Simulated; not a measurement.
## Bi₄Se₃ — electric field gradients

The cell is an entry of the Crystallography Open Database (COD) whose atoms were relaxed with PBE, the cell held.

Space group R-3m:H (No. 166); a = 4.2700, c = 40.0000 Å, γ = 120.00°.

| site | Wyckoff | site symmetry | x | y | z |
| --- | --- | --- | --- | --- | --- |
| Bi1 | 6c | 3m | 0.0000 | 0.0000 | 0.1446 |
| Bi3 | 6c | 3m | 0.0000 | 0.0000 | 0.2873 |
| Se5 | 6c | 3m | 0.0000 | 0.0000 | 0.4177 |
| Se7 | 3a | -3m | 0.0000 | 0.0000 | 0.0000 |

One atom of each set is listed; the run and its k-mesh use a cell of 7 atoms with edges of 13.56, 13.56, 13.56 Å.

Method: Kohn–Sham DFT, PBE, plane waves and PAW, scalar-relativistic, 420 eV cutoff, Γ-centred 13×13×13 k-points, Fermi–Dirac smearing 0.05 eV.

Conventions: |V_zz| ≥ |V_yy| ≥ |V_xx|, η = (V_xx − V_yy)/V_zz, C_Q = eQV_zz/h.

Bi-209: I = 9/2, Q = -516.0 mb. Quadrupole moments are those of Pyykkö's year-2017 table.

```
site  atoms                     first shell  V_zz (10²¹ V/m²)     η  C_Q (MHz)
 Bi1      2  3 Bi at 3.03 Å, 3 Se at 3.45 Å              7.43  0.00      -92.8
 Bi3      2             6 Se at 2.90–3.08 Å             -4.75  0.00       59.3
 Se5      2             6 Bi at 2.90–3.45 Å             -1.95  0.00          –
 Se7      1                  6 Bi at 3.08 Å              2.97  0.00          –
```

An axis of threefold or higher order runs through Bi1, Bi3, Se5 and Se7, so V_zz lies along it and η is zero.

Se has no stable isotope with a ground-state quadrupole moment in the table, so no C_Q is given.

The run finds no gap above 0.1 eV (a metal, or nearly one), so the gradients can move by 10 % or more with the k-mesh. Spin–orbit coupling is left out, which by the program's warning shifts gradients at and beside heavy atoms such as Bi by some per cent, and by up to a factor of two.

The relaxation (4 steps) took 5.5 min of wall time (5.5 min of CPU time) and 2.5 GiB at its peak, on 1 thread of Intel Xeon 6975P-C (Granite Rapids) (x86_64; 16 cores open to the job, memory cap 3.0 GiB, no GPU), a shared host with a load of 0.1 a core.
